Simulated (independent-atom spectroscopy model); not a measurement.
**Core-loss edges of SrP₃**

Material: SrP₃, density 3.427 g/cm³ (from a cell in the Crystallography Open Database). Calculated core-loss signals from Born partial cross sections, each subshell integrated from its own tabulated edge; fine structure, white lines and giant resonances are missing. The tabulated P 2p energy lies about 5 eV above that of elemental phosphorus, near the values of phosphates. Listed are K, p, d and f edges from 35 to 3200 eV; where a pair is split by more than 0.35 of the window only the lower edge is given, and overlap of windows is ignored.

Input settings:

```yaml
task: "eels"
elements: ["Sr", "P"]
counts: [1, 3]
density: 3.427   # g/cm^3
beam_energy: 300   # keV
collection_angle: 20   # mrad
window: 100   # eV
```

Conditions: 300 keV beam, collection semi-angle 20 mrad, window 100 eV.

| edge (eV) | assignment | relative intensity | cross section (b) |
| --- | --- | --- | --- |
| 134 | Sr M4,5 | 30.3 | 52900 |
| 135 | P L2,3 | 100.0 | 58200 |
| 270 | Sr M2,3 | 3.3 | 5760 |
| 1940 | Sr L3 | 0.11 | 189 |
| 2146 | P K | 0.11 | 65.8 |
